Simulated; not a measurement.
**CHF₃ on several surfaces: where does it stick?**

Plane-wave DFT, PBE+D3(BJ), scalar-relativistic PAW potentials, cutoff 420 eV, no spin-orbit coupling; no spin polarisation. One CHF₃ on the relaxed slab of each surface, relaxed from 2 to 3 starts; the lowest end is kept. E_ads counts from the clean slab and the free molecule, negative is bound, no zero-point or thermal terms.

```csv
surface,area per molecule (Å²),slab thickness (Å)
"Rh (Fm-3m)(111), top plane Rh",25,4.4
"MgF₂ (P4_2/mnm)(110), top plane F",41,5.9
"ZnO (P6_3mc)(100), top plane ZnO",34,6.6
"Ta (Im-3m)(110), top plane Ta",31,4.6
```

**Question.** Order the surfaces by binding, and say what becomes of the molecule.

**Answer.**
| surface | E_ads (eV) | ends as | lowest atom over the slab (Å) |
| --- | --- | --- | --- |
| MgF₂ (P4_2/mnm)(110), top plane F | -0.61 | one piece | 1.01 |
| ZnO (P6_3mc)(100), top plane ZnO | -0.45 | one piece | 1.80 |
| Rh (Fm-3m)(111), top plane Rh | -0.27 | one piece | 2.87 |
| Ta (Im-3m)(110), top plane Ta | -0.13 | one piece | 3.52 |

**Question.** What does that mean for selective growth or etching at 400 K?

**Answer.** Where it stays in one piece the residence time is τ = 10⁻¹³ s × exp(−E_ads/k_BT): MgF₂ (P4_2/mnm)(110), top plane F 10^-5 s, ZnO (P6_3mc)(100), top plane ZnO 10^-7 s, Rh (Fm-3m)(111), top plane Rh 10^-10 s, Ta (Im-3m)(110), top plane Ta 10^-11 s. The spread of 0.48 eV between the strongest and the weakest surface is 14 k_BT, which favours MgF₂ (P4_2/mnm)(110), top plane F. Selectivity in a process also hangs on barriers, coverage, defects and the groups that really cover the surface; few starts were tried, so lower ends can exist.

Spin-orbit coupling, left out, matters for the members with heavy elements. Spin was left out for Rh (Fm-3m)(111), top plane Rh, where a magnetic state may lie lower. Slabs are thin, meshes coarse (errors of a tenth or two of an eV), and their faces ideal or simply closed, not reconstructed as in a reactor.

Cost: about 650 core-minutes for the runs cited, on Arm Neoverse V1, Intel Xeon 6975P-C (Granite Rapids), Arm Neoverse N1 (shared hosts).